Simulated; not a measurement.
Al2Ru at several levels of theory

Method: DFT PBE, scalar-relativistic, plane waves. The atoms stay where they are, in a cell that isn't relaxed at these levels; pressure is positive in compression.

```cif
data_structure
_symmetry_space_group_name_H-M 'P 1'
_symmetry_Int_Tables_number 1
_cell_length_a 5.9333
_cell_length_b 4.9819
_cell_length_c 4.6317
_cell_angle_alpha 76.123
_cell_angle_beta 54.602
_cell_angle_gamma 49.275
_cell_volume 82.44
loop_
_atom_site_label
_atom_site_type_symbol
_atom_site_fract_x
_atom_site_fract_y
_atom_site_fract_z
_atom_site_occupancy
Al1 Al 0.07906 0.42094 0.07906 1
Al2 Al 0.42094 0.07906 0.42094 1
Al3 Al 0.17094 0.82906 0.17094 1
Al4 Al 0.82906 0.17094 0.82906 1
Ru1 Ru 0.75000 0.75000 0.75000 1
Ru2 Ru 0.50000 0.50000 0.50000 1
```

* Γ-centred k-mesh: 10×10×10
* occupation rule: Gaussian smearing, 0.01 eV
* spin treatment: unpolarised

```csv
set of potentials,cutoff (eV),gap on mesh (eV),P (GPa),largest force (eV/Å)
PAW (default set),420,0.09,3.9,0.028
norm-conserving potentials,1143,0.10,3.8,0.032
```

**Question.** What do the runs give for PAW (harder set)?

**Answer.** They give:

```csv
set of potentials,cutoff (eV),gap on mesh (eV),P (GPa),largest force (eV/Å)
PAW (harder set),900,0.09,3.8,0.029
```

Run times: 3 timed runs behind this (PBE single point; inputs of 6 atoms) took 27 s to 4.9 min of wall time each, on one thread of AMD EPYC (Zen 3) or Intel Xeon Platinum 8259CL (Skylake/Cascade Lake). Launch command: `dft run input.yaml --threads 1 --pin off --max-ram 2560MiB --backend cpu --events-out ev --progress --plain --runs-dir out`. The hosts were shared with other jobs. The program was a development build.
